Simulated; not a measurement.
## CrSBr under changes of volume

One of the cells (23.554 Å³/atom); the others are scaled copies at fixed shape and fractional positions:

```
CELL_PARAMETERS angstrom
3.54046 0.00000 0.00000
0.00000 4.75547 0.00000
0.00000 0.00000 8.39404
ATOMIC_POSITIONS crystal
Br 0.50000 0.50000 0.33404
Br 0.00000 0.00000 0.66596
Cr 0.00000 0.50000 0.12126
Cr 0.50000 0.00000 0.87874
S 0.00000 0.00000 0.07050
S 0.50000 0.50000 0.92950
```

The cell is a database's computed one.

| Quantity | Value |
| --- | --- |
| Program | unnamed code |
| Functional | revPBE |
| Dispersion | D4 |
| Potentials or basis | built-in PAW |
| Cutoff | 420 eV (not typed: the program's choice for these potentials) |
| k mesh | 8 × 6 × 3 |
| Occupations | fermi-dirac, width 0.05 eV |
| Spin | collinear spin, ferromagnetic start |
| Starting moments | [0.0, 0.0, 3.0, 3.0, 0.0, 0.0] μB |

```csv
volume (Å³/atom),energy over the lowest point (meV/atom),pressure (GPa),gap on the mesh (eV),largest force (eV/Å)
22.141,3.10,1.9,0.51,0.545
22.612,0.00,0.3,0.49,0.347
23.083,1.35,-1.2,0.47,0.164
23.554,6.68,-2.4,0.45,0.149
24.026,?,?,?,?
24.497,27.58,-4.6,0.42,0.309
24.968,42.42,-5.5,0.40,0.434
```

Task: What does the run at 24.026 Å³/atom give?

Result: Energy over the lowest point 15.55 meV/atom; pressure -3.6 GPa; gap on the mesh 0.44 eV; largest force 0.204 eV/Å.

Worked out: A Birch-Murnaghan fit of order 3 (a polynomial in V^(-2/3)) to the other rows has its minimum at 22.70 Å³/atom with B0 = V·E''(V) = 71 GPa and B' = 4.5 at fixed shape and positions, which overstates the stiffness. It gives 15.56 meV/atom at 24.026 Å³/atom, against the run's 15.55, and -dE/dV = -3.6 GPa, against -3.6. A straight line through the other rows of the gap, of slope -0.901 eV per unit of ln V (its deformation potential), gives 0.43 eV, against the run's 0.44.

Energies are extrapolated to zero smearing.

Caveats: odd divisions of the mesh miss points on the zone boundary, where band edges often lie, so the gap on the mesh can be too wide; only a ferromagnetic start was run, and an antiferromagnetic order may lie lower in energy; the PAW data sets come from PBE, with cores solved anew for the run's functional, which leaves a small shift of forces and pressure.

A mesh can miss the band edges. Spin-orbit coupling on Br is left out.

Time and hardware: 7 timed runs behind this (revPBE+D4 single point; inputs of 6 atoms) took 23 to 31 s of wall time each (median 25 s), on 2 threads of Arm Neoverse V1. Launch command: `dft run input.yaml --threads 2 --pin off --max-ram 5120MiB --backend cpu --events-out ev --progress --plain --runs-dir out`. The hosts were shared, and the program was a development build.
